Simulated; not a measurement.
# A series in volume scale on Li

Periodic Kohn-Sham DFT of a crystal at fixed atoms, scaled to volume_scale times the given cell; pressure positive in compression, energy less spherical unpolarised free atoms, largest_vzz the field gradient of largest size among the nuclei. The results are calculated, by an electronic-structure code.

The cell before it is scaled or strained (space group Fm-3m, No. 225):
```
cell vectors (Å)
   0.0000     2.2020     2.2020
   2.2020     0.0000     2.2020
   2.2020     2.2020     0.0000
atoms (fractions of the cell vectors)
Li  0.00000  0.00000  0.00000
```

Settings of every row: method all-electron LAPW; functional PBE; relativity scalar; k mesh 13x13x13; filling fermi-dirac; smearing width 0.08 eV; basis error target 0.25 meV/atom; nucleus gaussian.

Atom start moment: 0 on all atoms.

```csv
row,volume scale,V (Å³/atom),pressure (GPa),energy less free atoms (eV/atom)
1,0.94,20.073,0.124,-1.9056
2,0.95,20.286,?,?
3,0.96,20.5,-0.164,-1.9055
4,0.98,20.927,-0.427,-1.9047
5,0.99,21.141,-0.55,-1.9041
6,1,21.354,-0.668,-1.9033
7,1.01,21.568,-0.78,-1.9023
8,1.02,21.781,-0.887,-1.9012
9,1.04,22.208,-1.088,-1.8986
10,1.05,22.422,-1.182,-1.897
11,1.06,22.635,-1.272,-1.8954
```

Question: what pressure and energy less free atoms should row 2 give?

Worked fit of pressure. Take u = (V_r/V)^(2/3) − 1 with V_r = 21.461 Å³ an atom, which is twice the finite (Eulerian) strain; such expansions in the strain, on which the Birch-Murnaghan equation of state is built, carry the rest volume and the bulk modulus. The shown rows have u = 0.04558, 0.03101, 0.01694, 0.01007, 0.00334, -0.00331, -0.00982, -0.02255, -0.02878, -0.03488. Least squares give pressure = −0.7245 + 16.952 × u + 36.37 × u² GPa; a straight line predicts inner rows, each left out in turn, worse (root mean square 0.019 against 0.00038 GPa). The rows lie off it by 0.000, 0.000, 0.000, 0.000, -0.001, 0.000, 0.000, 0.000, 0.000, 0.000. The pressure vanishes at u = 0.0394, or V = 20.25 Å³ an atom, and there the bulk modulus at fixed shape and fractions is B = −V dP/dV = (2/3)(1 + u) dP/du = 13.7 GPa. The withheld row has u = 0.03825, so the fit gives −0.7245 + 16.952 × (0.03825) + 36.37 × (0.03825)² = -0.023 GPa.

The calculation gave -0.023 GPa. The fit meets it to the printed digit.

Worked fit of energy less free atoms. Take u = (V_r/V)^(2/3) − 1 with V_r = 21.461 Å³ an atom, which is twice the finite (Eulerian) strain; such expansions in the strain, on which the Birch-Murnaghan equation of state is built, carry the rest volume and the bulk modulus. The shown rows have u = 0.04558, 0.03101, 0.01694, 0.01007, 0.00334, -0.00331, -0.00982, -0.02255, -0.02878, -0.03488. Least squares give energy less free atoms = −1.90281 − 0.1463 × u + 1.881 × u² eV/atom; a straight line predicts inner rows, each left out in turn, worse (root mean square 0.001 against 4.1e-05 eV/atom). All shown rows lie on it to the printed digit. Its lowest point lies at u = 0.0389, or V = 20.27 Å³ an atom, and the curvature there gives the bulk modulus at fixed shape and fractions, B = (4/9)(1 + u)² E″(u)/V = 14.3 GPa. The withheld row has u = 0.03825, so the fit gives −1.90281 − 0.1463 × (0.03825) + 1.881 × (0.03825)² = -1.9057 eV/atom.

The calculation gave -1.9057 eV/atom. The fit meets it to the printed digit.

Run times: 11 timed runs behind this took 1.1 to 1.6 s of wall time each (median 1.3 s), on one thread of Arm Neoverse V2. Launch command: `dft run input.yaml --threads 1 --pin off --max-ram 3072MiB --backend cpu --events-out ev --progress --plain --runs-dir out`. The hosts were shared with other jobs. The program was a development build.
